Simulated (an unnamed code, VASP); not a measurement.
Two plane-wave programs on AgBr

INCAR

```
SYSTEM = AgBr
PREC = Accurate
ENCUT = 520
EDIFF = 1E-7
ISMEAR = 0
SIGMA = 0.15
LREAL = .FALSE.
LASPH = .TRUE.
NELM = 100
ALGO = Normal
ISIF = 2
LWAVE = .FALSE.
LCHARG = .FALSE.
GGA = PE
IVDW = 12
NBANDS = 16
```

KPOINTS

```
regular mesh
0
G
  14 14 14
  0 0 0
```

File POSCAR:

```
AgBr
1.0
    3.6040670000      0.0000000000      0.0000000000
    0.0000000000      3.6040670000      0.0000000000
    0.0000000000      0.0000000000      3.6040670000
Ag Br
1 1
Direct
    0.0000000000      0.0000000000      0.0000000000
    0.5000000000      0.5000000000      0.5000000000
```

Input for the unnamed code:

```yaml
crystal:
  lattice:
    - [3.604067, 0.0, 0.0]
    - [0.0, 3.604067, 0.0]
    - [0.0, 0.0, 3.604067]
  atoms:
    - { symbol: Ag, position: [0.0, 0.0, 0.0] }
    - { symbol: Br, position: [0.5, 0.5, 0.5] }
basis:
  ecutwfc: 420
kpoints:
  mp_grid: { grid: [14, 14, 14] }
hamiltonian:
  xc: pbe
  dispersion: d3bj
scf:
  occupations: { method: gaussian, width: 0.15 }
output:
  forces: true
  stress: true
  eigenvalues: true
```

Measurements of this composition are mostly on another form, of space group No. 225.

Alike in both runs: task single point; functional PBE; dispersion D3(BJ); k mesh 14 × 14 × 14; occupations gaussian, width 0.15 eV; no spin polarisation.

|  | VASP | unnamed code |
| --- | --- | --- |
| version | VASP 6.6.1 | unnamed code |
| potentials or method | VASP PAW PBE potentials, release 64 (Ag, Br) | scalar-relativistic, plane waves, PAW |
| plane-wave cutoff (eV) | 520 | 420 |
| valence electrons in the cell | 18 | 26 |

```csv
,VASP,unnamed code,unnamed code less VASP
gap on the k mesh at the Fermi level (eV),none,none,-
pressure (GPa),-2.8,-2.7,+0.04
```

A gap of «none» marks a metal or a gap that the smearing closes. With one functional, cell and mesh, what is left measures potentials, basis and numerics. The two sets of potentials don't hold the same shells in valence.

Caveats: pairwise dispersion overbinds metals, which lowers pressure and volume.

How long it took:

- unnamed code: 5.6 s of wall time on 1 thread (processor not recorded), started by `dft run input.yaml --threads 1 --pin off --max-ram 1228MiB --backend cpu --events-out ev --progress --plain --runs-dir out`.

Each time is that of a single run on a shared host, so it is rough. A run may also have computed things that aren't shown. The unnamed code was a development build.
